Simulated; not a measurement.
# How VO stores the work of compression

Computed with an electronic-structure code, DFT PBE+U, scalar-relativistic, plane waves, PAW. (420 eV cutoff, 10×10×10 k-mesh, Gaussian smearing of 0.02 eV, collinear spin, U_eff V 3.25 eV on d shells)

Starting point, cell and atoms relaxed:

```
CELL_PARAMETERS angstrom
1.57442 0.90899 2.57122
-1.57442 0.90899 2.57122
0.00000 -1.81799 2.57122
ATOMIC_POSITIONS crystal
V 0.00000 0.00000 0.00000
O 0.50000 0.50000 0.50000
```

Cell and atoms were relaxed at each target pressure within the start's symmetry (Fm-3m), at zero temperature; other phases can be more stable under pressure. H = E + PV with P the target; E is the free energy at the smearing used, whose derivative the pressure is, per atom and counted from zero pressure. The mesh named is that at zero pressure; some other pressures ran on another.

With moments and this functional the run may sit in a state above the lowest one.

| P (GPa) | V (Å³/atom) | E − E0 (meV) | H − H0 (meV) |
| --- | --- | --- | --- |
| 0 | 11.039 | 0.0 | 0.0 |
| 1 | 10.972 | 0.2 | 68.7 |
| 4 | 10.776 | 3.3 | 272.3 |
| 12 | 10.333 | 25.2 | 799.1 |
| 25 | 9.777 | 88.5 | 1614.1 |
| 50 | 9.015 | 262.9 | 3076.4 |
| 90 | 8.194 | 615.2 | 5217.8 |

**Question.** Thermodynamics gives dH/dP = V along a relaxed path. Integrate V over P by the trapezoid rule and compare with the computed enthalpies.

**Answer.** With 1 eV/Å³ = 160.22 GPa, each step adds the mean volume times ΔP / 160.22:
| P (GPa) | ∫V dP (meV) | H − H0 (meV) | difference (meV) |
| --- | --- | --- | --- |
| 1 | 68.7 | 68.7 | 0.0 |
| 4 | 272.3 | 272.3 | 0.0 |
| 12 | 799.3 | 799.1 | 0.2 |
| 25 | 1615.2 | 1614.1 | 1.1 |
| 50 | 3081.4 | 3076.4 | 5.0 |
| 90 | 5229.6 | 5217.8 | 11.8 |

V(P) curves upward, so the trapezoid rule runs high; integrating a smooth curve through the same points puts that excess at about 12.2 meV at 90 GPa, against the 11.8 meV found.

**Question.** At 90 GPa, how much of the enthalpy change is stored energy and how much is the PV term?

**Answer.** E rises by 615 meV/atom and PV is 90 × 8.194 / 160.22 = 4603 meV/atom, so PV makes 88 % of ΔH. So between rival structures at high pressure a small difference in volume can outweigh the difference in energy: 1 % of this volume is worth 46.0 meV/atom at this pressure.

**Question.** What bulk modulus do the lowest pressures give?

**Answer.** From the pressures that the runs reached, -1.02 GPa (11.115 Å³) and 1.02 GPa (10.972 Å³), B = −ΔP/Δln V = 2.04 / 0.0130 = 157 GPa, a mean over that range.

**Question.** The gap is 1.126 eV at -1.02 GPa and 1.168 eV at 1.02 GPa. What pressure coefficient and volume deformation potential follow?

**Answer.** dE_g/dP = 20.7 meV/GPa, and a_V = dE_g/d ln V = −B dE_g/dP = -3.25 eV. If the edges move to other points of the zone within the range, this is a mean of two slopes. Gaps are Kohn–Sham gaps over the whole zone.

Run times: 15 of the runs behind this (inputs of 2 atoms) took 3.4 to 29 s of wall time each (median 8.5 s), on one thread (processor not recorded). For example: PBE+U cell relaxation, 17 s. The program was a development build.
